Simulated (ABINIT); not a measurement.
Crystal: CSO.

```
S O C
1.0
     3.29399    1.90179    2.02352
    -3.29399    1.90179    2.02352
     0.00000   -3.80357    2.02352
S O C
1 1 1
Cartesian
  0.0000 0.0000 3.2842
  0.0000 0.0000 6.0189
  0.0000 0.0000 4.8425
```

The cell comes from a database or a generator and needn't be the stable form of this composition.

| Item | Value |
| --- | --- |
| Program | ABINIT 10.8.3 (patched build) |
| Task | relaxation of cell and atoms |
| Functional | LDA |
| Potentials or basis | JTH PAW LDA v2.0 |
| Cutoff | 626 eV |
| k mesh | 7 × 7 × 7 |
| Occupations | fermi-dirac, width 0.05 eV |
| Spin | no spin polarisation |

At the start: pressure -2.4 GPa; volume 25.35 Å³/atom.

Problem. Where does the relaxation end?

Solution. Over 15 steps the energy falls by 40.0 meV/atom and the volume is 18.02 Å³/atom (-28.9 %); space group R3m (No. 160, to 0.05 Å).

The path:
| step | energy change (eV) | largest force (eV/Å) | pressure (GPa) | volume (Å³) |
| --- | --- | --- | --- | --- |
| 1 | 0.0000 | 1.2701 | -2.36 | 76.06 |
| 2 | 0.0003 | 1.7227 | 0.32 | 75.51 |
| 3 | -0.0127 | 0.1615 | -0.78 | 75.50 |
| 4 | -0.0140 | 0.1022 | -0.85 | 75.32 |
| 5 | -0.0528 | 0.8741 | -1.81 | 68.00 |
| 6 | -0.0885 | 2.1733 | -0.34 | 52.23 |
| 7 | -0.1032 | 0.8331 | -1.59 | 58.52 |
| 8 | -0.1128 | 0.5224 | -1.06 | 56.64 |
| 9 | -0.1178 | 0.0378 | -0.01 | 54.51 |
| 10 | -0.1179 | 0.0451 | -0.04 | 54.64 |
| 11 | -0.1183 | 0.0539 | -0.13 | 55.04 |
| 12 | -0.1189 | 0.0516 | -0.15 | 55.11 |
| 13 | -0.1198 | 0.0379 | -0.10 | 54.70 |
| 14 | -0.1201 | 0.0121 | -0.04 | 54.21 |
| 15 | -0.1201 | 0.0031 | -0.01 | 54.07 |

Final structure:
```
S O C
1.0
     2.88156    1.66367    1.87962
    -2.88156    1.66367    1.87962
     0.00000   -3.32734    1.87962
S O C
1 1 1
Direct
  0.52451 0.52451 0.52451
  0.00606 0.00606 0.00606
  0.79963 0.79963 0.79963
```

Caveat: the atomic spheres overlap; the volume moved by over 15 %.

Cost: the LDA cell relaxation behind this (3 atoms in its input) needed 3.5 min of wall time on 4 MPI ranks of Intel Xeon Platinum 8488C (Sapphire Rapids). Command: `mpirun --bind-to none -np 4 abinit run.abi > log 2>&1`. The host was shared, so the time is rough.
